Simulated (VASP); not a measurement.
# HRh (Fm-3m) in VASP: notebook

The runs below take HRh through single point, with PBE.

Everything below comes from runs of VASP 6.6.1. Logs are shortened: lines on timing, memory, paths and dates and some standing lists are left out, and cuts for length are marked.

## (1) The crystal as given

Symmetry: Fm-3m, No. 225, cubic system. The conventional cell has a = 4.025 Å, b = 4.025 Å, c = 4.025 Å, α = 90.00°, β = 90.00°, γ = 90.00°. Around H (site symmetry m-3m) lie 6 Rh at 2.01 Å. Rh (site symmetry m-3m) has 6 H at 2.01 Å as nearest neighbours.

The cell comes from a database or a generator and needn't be the stable form of this composition.

## (2) Single point, PBE

The input, INCAR:

```
SYSTEM = HRh
  PREC = Accurate
  ENCUT = 520
  EDIFF = 1E-6
  ISMEAR = 0
  SIGMA = 0.15
  LREAL = .False.
  LASPH = .True.
  NELM = 100
  ALGO = Fast
  ISIF = 2
  LWAVE = .False.
  LCHARG = .False.
  GGA = PE
  NBANDS = 15
```

The input, KPOINTS:

```
regular mesh
0
Gamma
  20 20 20
  0 0 0
```

The input, POSCAR:

```
HRh
1.0
    0.0000000000      2.0124788818      2.0124788818
    2.0124788818      0.0000000000      2.0124788818
    2.0124788818      2.0124788818      0.0000000000
H Rh
1 1
Direct
    0.5000000000      0.5000000000      0.5000000000
    0.0000000000      0.0000000000      0.0000000000
```

Potentials or basis: VASP PAW PBE potentials, release 64 (H, Rh_pv).

Run with:

```
cat potpaw_PBE.64/H/POTCAR potpaw_PBE.64/Rh_pv/POTCAR > POTCAR
mpirun -np 1 vasp_std > vasp.out
```

OUTCAR:

```text
SYSTEM = HRh
   PREC = Accurate
   ENCUT = 520
   EDIFF = 1E-6
   ISMEAR = 0
   LREAL = .False.
   LASPH = .True.
   NELM = 100
   ISIF = 2
   GGA = PE

 ion  position               nearest neighbor table
   1  0.500  0.500  0.500-   2 2.01   2 2.01   2 2.01   2 2.01   2 2.01   2 2.01
   2  0.000  0.000  0.000-   1 2.01   1 2.01   1 2.01   1 2.01   1 2.01   1 2.01

  LATTYP: Found a face centered cubic cell.
 ALAT       =     4.0249577636

  Lattice vectors:

 A1 = (   0.0000000000,   2.0124788818,   2.0124788818)
 A2 = (   2.0124788818,   0.0000000000,   2.0124788818)
 A3 = (   2.0124788818,   2.0124788818,   0.0000000000)

Analysis of symmetry for initial positions (statically):
=====================================================================
 Subroutine PRICEL returns:
 Original cell was already a primitive cell.

 Routine SETGRP: Setting up the symmetry group for a
 face centered cubic supercell.

 Subroutine GETGRP returns: Found 48 space group operations
 (whereof 48 operations were pure point group operations)
 out of a pool of 48 trial point group operations.

The static configuration has the point symmetry O_h .

Analysis of symmetry for dynamics (positions and initial velocities):
=====================================================================
 Subroutine PRICEL returns:
 Original cell was already a primitive cell.

 Routine SETGRP: Setting up the symmetry group for a
 face centered cubic supercell.

 Subroutine GETGRP returns: Found 48 space group operations
 (whereof 48 operations were pure point group operations)
 out of a pool of 48 trial point group operations.

The dynamic configuration has the point symmetry O_h .

 Subroutine INISYM returns: Found 48 space group operations
 (whereof 48 operations are pure point group operations),
 and found     1 'primitive' translations

----------------------------------------------------------------------------------------

                                     Primitive cell

  volume of cell :      16.3014

  direct lattice vectors                    reciprocal lattice vectors
     0.000000000  2.012478882  2.012478882    -0.248449812  0.248449812  0.248449812
     2.012478882  0.000000000  2.012478882     0.248449812 -0.248449812  0.248449812
     2.012478882  2.012478882  0.000000000     0.248449812  0.248449812 -0.248449812

  length of vectors
     2.846074929  2.846074929  2.846074929     0.430327698  0.430327698  0.430327698

  position of ions in fractional coordinates (direct lattice)
     0.500000000  0.500000000  0.500000000
     0.000000000  0.000000000  0.000000000

  ion indices of the primitive-cell ions
   primitive index   ion index
                 1           1
                 2           2

----------------------------------------------------------------------------------------

 KPOINTS: regular mesh

Automatic generation of k-mesh.
 Grid dimensions read from file:
 generate k-points for:   20   20   20

 Generating k-lattice:

  Cartesian coordinates                     Fractional coordinates (reciprocal lattice)
    -0.012422491  0.012422491  0.012422491     0.050000000  0.000000000  0.000000000
     0.012422491 -0.012422491  0.012422491     0.000000000  0.050000000  0.000000000
     0.012422491  0.012422491 -0.012422491     0.000000000  0.000000000  0.050000000

  Length of vectors
     0.021516385  0.021516385  0.021516385

  Shift w.r.t. Gamma in fractional coordinates (k-lattice)
     0.000000000  0.000000000  0.000000000

 Subroutine IBZKPT returns following result:
 ===========================================

 Found    256 irreducible k-points:

 Following reciprocal coordinates:
            Coordinates               Weight
  0.000000  0.000000  0.000000      1.000000
  0.050000  0.000000  0.000000      8.000000
  0.100000  0.000000  0.000000      8.000000
  0.150000  0.000000  0.000000      8.000000
  0.200000  0.000000  0.000000      8.000000
  0.250000  0.000000  0.000000      8.000000
[... 16 lines left out ...]
 -0.400000  0.050000  0.000000     24.000000
 -0.350000  0.050000  0.000000     24.000000
 [... further k-points ...]
   k-points           NKPTS =    256   k-points in BZ     NKDIM =    256   number of bands    NBANDS=     15
   number of dos      NEDOS =    301   number of ions     NIONS =      2
   total plane-waves  NPLWV =  13824
   dimension x,y,z NGX =    24 NGY =   24 NGZ =   24
   dimension x,y,z NGXF=    48 NGYF=   48 NGZF=   48
   ions per type =               1   1
   NGX,Y,Z   is equivalent  to a cutoff of  14.02, 14.02, 14.02 a.u.
   NGXF,Y,Z  is equivalent  to a cutoff of  28.04, 28.04, 28.04 a.u.
 SYSTEM =  HRh
   PREC   = accura    normal or accurate (medium, high low for compatibility)
   ISTART =      0    job   : 0-new  1-cont  2-samecut
   ICHARG =      2    charge: 1-file 2-atom 10-const
   ISPIN  =      1    spin polarized calculation?
   LNONCOLLINEAR =      F non collinear calculations
   LSORBIT =      F    spin-orbit coupling
   LASPH  =      T    aspherical Exc in radial PAW
   ENCUT  =  520.0 eV  38.22 Ry    6.18 a.u.   5.29  5.29  5.29*2*pi/ulx,y,z
   NELM   =    100;   NELMIN=  2; NELMDL= -5     # of ELM steps
   EDIFF  = 0.1E-05   stopping-criterion for ELM
   LREAL  =      F    real-space projection
   EDIFFG = 0.1E-04   stopping-criterion for IOM
   NSW    =      0    number of steps for IOM
   IBRION =     -1    ionic relax: 0-MD 1-quasi-New 2-CG
   NFREE  =      0    steps in history (QN), initial steepest desc. (CG)
   ISIF   =      2    stress and relaxation
   ISYM   =      2    0-nonsym 1-usesym 2-fastsym
   POTIM  = 0.5000    time-step for ionic-motion
   TEBEG  =    0.0;   TEEND  =   0.0 temperature during run
   PSTRESS=    0.0 pullay stress
   NELECT =      16.0000    total number of electrons
   NUPDOWN=      -1.0000    fix difference up-down
   EMIN   =  10.00;   EMAX   =-10.00  energy-range for DOS
   EFERMI =   0.00;   METHOD = LEGACY
   ISMEAR =     0;   SIGMA  =   0.15  broadening in eV -4-tet -1-fermi 0-gaus
   EFERMI_NEDOS =   21; number of points for ismear=-14 and -15
   IALGO  =     68    algorithm
   IMIX   =      4    mixing-type and parameters
     AMIX     =   0.40;   BMIX     =  1.00
     AMIX_MAG =   1.60;   BMIX_MAG =  1.00
  volume/ion in A,a.u.               =       8.15        55.00
  Fermi-wavevector in a.u.,A,eV,Ry     =   1.626947  3.074485 36.014045  2.646958
  Thomas-Fermi vector in A             =   2.719823
   LORBIT       =      0    0 simple, 1 ext, 2 COOP (PROOUT), +10 PAW based schemes
   GGA     = PE    functional components
   LHFCALC =     F    Hartree Fock is set to
   AEXX    =    0.0000 exact exchange contribution
   IVDW    =     0    specifies the selected vdW correction
   LEPSILON=     F    determine dielectric tensor
   LRPA    =     F    only Hartree local field effects (RPA)
 non-spin polarized calculation
 RMM-DIIS sequential band-by-band and
 Gauss-broadening in eV      SIGMA  =   0.15
  energy-cutoff  :      520.00
  volume of cell :       16.30
 maximum number of plane-waves:       459
 NGX is ok and might be reduce to    24
   NGX = 11   NGY = 11   NGZ = 11

 number of electron      15.9999998 magnetization

 Free energy of the ion-electron system (eV)
  ---------------------------------------------------
  ext. energy  EPLUGINS =         0.00000000
  ---------------------------------------------------
  free energy    TOTEN  =       -10.54112245 eV

  energy without entropy =      -10.51360992  energy(sigma->0) =      -10.52736619

 E-fermi :  10.7018     XC(G=0): -13.6138

 val. band max:       10.6978677799   @ k =   0.5000   0.4500   0.0000
 cond. band min:      10.7070951099   @ k =  -0.4000   0.0500   0.0000
 fundamental gap:      0.0092273301
 Fermi energy:        10.7018165676

 k-point     1 :       0.0000    0.0000    0.0000
  band No.  band energies     occupation
      1     -35.5409      2.00000
      2     -35.5409      2.00000
      3     -35.5409      2.00000
      4      -0.1006      2.00000
      5       7.8658      2.00000
      6       7.8658      2.00000
      7       7.8658      2.00000
      8       9.3876      2.00000
      9       9.3876      2.00000
     10      22.1128      0.00000
     11      25.7419      0.00000
     12      27.5587      0.00000
     13      27.5587      0.00000
     14      27.5587      0.00000
     15      31.9871      0.00000

 k-point     2 :       0.0500    0.0000    0.0000
  band No.  band energies     occupation
      1     -35.5518      2.00000
      2     -35.5423      2.00000
      3     -35.5423      2.00000
      4      -0.0210      2.00000
      5       7.8260      2.00000
      6       7.8978      2.00000
      7       7.8978      2.00000
      8       9.3640      2.00000
      9       9.3640      2.00000
     10      21.7216      0.00000
     11      25.8476      0.00000
     12      27.6802      0.00000
     13      27.6802      0.00000
     14      27.9786      0.00000
     15      31.9880      0.00000

 k-point     3 :       0.1000    0.0000    0.0000
  band No.  band energies     occupation
      1     -35.5833      2.00000
      2     -35.5465      2.00000
      3     -35.5465      2.00000
      4       0.2136      2.00000
      5       7.7110      2.00000
      6       7.9813      2.00000
      7       7.9813      2.00000
      8       9.3088      2.00000
      9       9.3088      2.00000
     10      20.8290      0.00000
     11      26.1145      0.00000
     12      28.0312      0.00000
     13      28.0312      0.00000
     14      28.8864      0.00000
     15      31.9877      0.00000

 k-point     4 :       0.1500    0.0000    0.0000
  band No.  band energies     occupation
      1     -35.6323      2.00000
      2     -35.5531      2.00000
      3     -35.5531      2.00000
      4       0.5932      2.00000
      5       7.5334      2.00000
      6       8.0737      2.00000
      7       8.0737      2.00000
      8       9.2728      2.00000
      9       9.2728      2.00000
     10      19.8060      0.00000
     11      26.3508      0.00000
     12      28.5779      0.00000
     13      28.5779      0.00000
     14      29.7478      0.00000
     15      31.9868      0.00000
[... 307 lines left out ...]
 k-point    22 :      -0.4500    0.0500    0.0000
  band No.  band energies     occupation
      1     -35.9672      2.00000
      2     -35.6079      2.00000
      3     -35.5999      2.00000
      4       4.6775      2.00000
      5       5.4062      2.00000
      6       7.5858      2.00000
      7       7.6123      2.00000
      8      10.6323      1.48793
      9      10.8016      0.34698
     10      16.6633      0.00000
     11      20.6131      0.00000
     12      28.5272      0.00000
     13      29.1202      0.00000
     14      33.7044      0.00000
     15      33.7246      0.00000

 k-point    23 :      -0.4000    0.0500    0.0000
  band No.  band energies     occupation
      1     -35.9439      2.00000
      2     -35.6063      2.00000
      3     -35.5948      2.00000
      4       4.0499      2.00000
      5       5.8735      2.00000
      6       7.6381      2.00000
      7       7.6496      2.00000
      8      10.4119      1.99373
      9      10.7071      0.96031
     10      16.7074      0.00000
     11      21.2729      0.00000
     12      28.5895      0.00000
     13      29.7937      0.00000
     14      33.3461      0.00000
     15      33.4348      0.00000

 k-point    24 :      -0.3500    0.0500    0.0000
  band No.  band energies     occupation
      1     -35.9028      2.00000
      2     -35.6018      2.00000
      3     -35.5875      2.00000
      4       3.3675      2.00000
      5       6.2811      2.00000
      6       7.7189      2.00000
      7       7.7402      2.00000
      8      10.1001      2.00000
      9      10.4948      1.94905
     10      16.8830      0.00000
     11      22.3323      0.00000
     12      28.8365      0.00000
     13      30.7666      0.00000
     14      32.7704      0.00000
     15      32.8826      0.00000

 [... further k-points ...]

------------------------ aborting loop because EDIFF is reached ----------------------------------------

  FORCE on cell =-STRESS in cart. coord.  units (eV):
  Direction    XX          YY          ZZ          XY          YZ          ZX
  --------------------------------------------------------------------------------------
  -------------------------------------------------------------------------------------
  Total        0.2879825      0.2879825      0.2879825      0.0000000      0.0000000     -0.0000000
  in kB       28.3043178     28.3043178     28.3043178      0.0000000      0.0000000     -0.0000000
  external PRESSURE =      28.3043178 kB  Pullay stress =       0.0000000 kB

 VOLUME and BASIS-vectors are now :
 -----------------------------------------------------------------------------
  energy-cutoff  :      520.00
  volume of cell :       16.30
      direct lattice vectors                 reciprocal lattice vectors
     0.000000000  2.012478882  2.012478882    -0.248449812  0.248449812  0.248449812
     2.012478882  0.000000000  2.012478882     0.248449812 -0.248449812  0.248449812
     2.012478882  2.012478882  0.000000000     0.248449812  0.248449812 -0.248449812

 POSITION                                       TOTAL-FORCE (eV/Angst)
 -----------------------------------------------------------------------------------
      2.01248      2.01248      2.01248         0.000000      0.000000      0.000000
      0.00000      0.00000      0.00000        -0.000000      0.000000      0.000000
 -----------------------------------------------------------------------------------
    total drift:                                0.000000     -0.000000     -0.000000

  FREE ENERGIE OF THE ION-ELECTRON SYSTEM (eV)
  ---------------------------------------------------
  free  energy   TOTEN  =       -10.5411224522 eV

  energy  without entropy=      -10.5136099227  energy(sigma->0) =      -10.52736619
```

Wall time 29 s (1 thread of Intel Xeon Platinum 8488C (Sapphire Rapids), shared host); peak memory 0.18 GiB.

What came out:

```
Free energy            : -10.5411 eV
Pressure               : 2.8 GPa
Band gap on the k mesh : none (metal or under the smearing width)
```

(Part 1 of 2 ends here.)
